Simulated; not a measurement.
Crystal: HgSe.

```
Hg Se
1.0
     0.00000    3.03900    3.03900
     3.03900    0.00000    3.03900
     3.03900    3.03900    0.00000
Hg Se
1 1
Direct
  0.00000 0.00000 0.00000
  0.75000 0.75000 0.75000
```

Base run:

* Program: an electronic-structure code
* Functional: r2SCAN
* Potentials or basis: all-electron LAPW, scalar-relativistic
* Cutoff: 278 eV (chosen from the basis error)
* Basis error allowed: 0.001 eV/atom
* k mesh: 8 × 8 × 8
* Occupations: fermi-dirac, width 0.05 eV
* Spin: no spin polarisation

Its results: pressure 2.9 GPa.

Question: After a change of settings the same cell gave: pressure 1.5 GPa. Which change was it?
A. functional from r2SCAN to revPBE
B. functional from r2SCAN to PBEsol
C. functional from r2SCAN to LDA

Answer: B.

Runs at the PBE level aren't shown here.

Time and hardware: 4 timed runs behind this (inputs of 2 atoms) took 22 to 30 s of wall time each, on one thread of Intel Xeon Platinum 8488C (Sapphire Rapids). The hosts were shared with other jobs. The program was a development build.
